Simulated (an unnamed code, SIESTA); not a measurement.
## RuSi and the effect of the functional

```xyz
8
Lattice="4.7086 0.0000 0.0000 0.0000 4.7086 0.0000 0.0000 0.0000 4.7086" Properties=species:S:1:pos:R:3 pbc="T T T"
Ru    0.6093    0.6093    0.6093
Ru    1.7450    4.0993    2.9636
Ru    2.9636    1.7450    4.0993
Ru    4.0993    2.9636    1.7450
Si    3.9438    3.9438    3.9438
Si    3.1191    0.7648    1.5895
Si    1.5895    3.1191    0.7648
Si    0.7648    1.5895    3.1191
```

The cell comes from a database or a generator and needn't be the stable form of this composition.

Kept alike: task band structure; k mesh 6 × 6 × 6; occupations fermi-dirac, width 0.05 eV; no spin polarisation. Program: SIESTA, potentials by row: files PseudoDojo sr-lda-0.4.1-standard, DZP (energy shift 0.003 Ry; two zetas on semicore shells) (LDA); files PseudoDojo sr-pbe-0.4.1-standard, DZP (energy shift 0.003 Ry; two zetas on semicore shells) (PBE); files PseudoDojo sr-pbesol-0.4.1-standard, DZP (energy shift 0.003 Ry; two zetas on semicore shells) (PBEsol). The mesh is that of the run's cell of 8 atoms. No spin-orbit coupling.

```csv
functional,band gap (eV),pressure (GPa)
LDA,0.204,-3.95
PBE,0.217,7.41
PBEsol,0.212,0.66
```

Pressure is positive in compression. Gaps are the smaller of the mesh's and the band path's.

The band gap runs from 0.204 (LDA) to 0.217 eV (PBE). From PBE: LDA -0.013; PBEsol -0.005. A twin series (unnamed code, all-electron LAPW, scalar-relativistic) moves it by +0.0123 between LDA and PBEsol, against +0.0078 eV here. The pressure runs from -3.95 (LDA) to 7.41 GPa (PBE). From PBE: LDA -11.36; PBEsol -6.75. A twin series (unnamed code, all-electron LAPW, scalar-relativistic) moves it by +4.332 between LDA and PBEsol, against +4.605 GPa here.

Wall time of the runs with 8 atoms in the input: PBEsol band structure in the unnamed code, 73 s on 4 threads; LDA band structure in the unnamed code, 79 s on 4 threads. They ran on Arm Neoverse V2 or Intel Xeon at 2.5 GHz (Skylake/Cascade Lake). Each time covers all that its run computed. The hosts were shared, and the unnamed code was a development build.
